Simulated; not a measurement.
Superlattices of relaxed bulk Mo (Im-3m, 15.78 Å³/atom, gap on the mesh 0.00 eV) and Ti in the same structure; m/n counts planes of the exchanged element, first for Mo. Cell and atoms are relaxed, and the formation energy counts from both relaxed end members.

Computed with an electronic-structure code, DFT PBE, scalar-relativistic, plane waves, PAW.

Cutoff 420 eV, Gaussian smearing of 0.10 eV, energies at zero smearing, symmetry of each start kept, no spin polarisation.

```csv
start,atoms,k mesh,formation energy (meV/atom),volume (Å³/atom)
3/3 along [110],6,14×14×4,-53.9,16.35
1/1 along [110],2,14×14×8,-135.0,15.96
2/4 along [110],6,14×14×4,-48.6,16.68
2/4 along [111],6,12×12×6,-104.8,16.34
```

Zero in every row: gap on the mesh (eV).

Small energy differences in metals hang on the k mesh (about 10 mJ/m² or 1 to 2 meV/atom on the mesh of the relaxation).

Cost: 4 runs of about 8.8 core-minutes in all, on Intel Xeon 6975P-C (Granite Rapids) (shared hosts).